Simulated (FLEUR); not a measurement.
# MgBr2 under changes of volume

One of the cells (26.232 Å³/atom); the others are scaled copies at fixed shape and fractional positions:

```
Br Mg
1.0
     3.81000    0.00000    0.00000
    -1.90500    3.29956    0.00000
     0.00000    0.00000    6.26000
Br Mg
2 1
Direct
  0.66667 0.33333 0.75000
  0.33333 0.66667 0.25000
  0.00000 0.00000 0.00000
```

```yaml
Program: FLEUR MaX-R8.1 (later development tree)
Functional: PBEsol
Potentials_or_basis: all-electron
Basis: FLAPW
Kmax: 4.56 1/bohr
k_mesh: 8 × 8 × 5
Occupations: fermi-dirac, width 0.05 eV
Spin: no spin polarisation
```

```csv
volume (Å³/atom),energy over the lowest point (meV/atom),gap on the mesh (eV)
24.658,4.73,4.39
25.183,0.86,4.29
25.707,0.00,4.20
26.232,1.84,4.12
26.757,?,?
27.281,12.50,3.96
27.806,20.85,3.89
```

What does the run at 26.757 Å³/atom give?

Energy over the lowest point 6.09 meV/atom; gap on the mesh 4.04 eV.

Worked out: A Birch-Murnaghan fit of order 3 (a polynomial in V^(-2/3)) to the other rows has its minimum at 25.60 Å³/atom with B0 = V·E''(V) = 41 GPa and B' = 4.4 at fixed shape and positions, which overstates the stiffness. It gives 6.10 meV/atom at 26.757 Å³/atom, against the run's 6.09. A straight line through the other rows of the gap, of slope -4.14 eV per unit of ln V (its deformation potential), gives 4.04 eV, against the run's 4.04.

Energies are extrapolated to zero smearing.

Caveats: an odd mesh through Γ misses points on the zone boundary, where band edges often lie; this functional lacks dispersion, which binds the layers, so the pressure and a relaxed spacing across them are unreliable. Spin-orbit coupling on Br is left out.

Time and hardware: 7 timed runs behind this (PBEsol equation of state; inputs of 3 atoms) took 58 to 83 s of wall time each (median 65 s), on 4 MPI ranks of Arm Neoverse V1. Launch command: `inpgen -f crystal.txt -profile fastHighL; mpirun -n 4 fleur_MPI -pe_per_kpt 1`. The hosts were shared with other jobs.
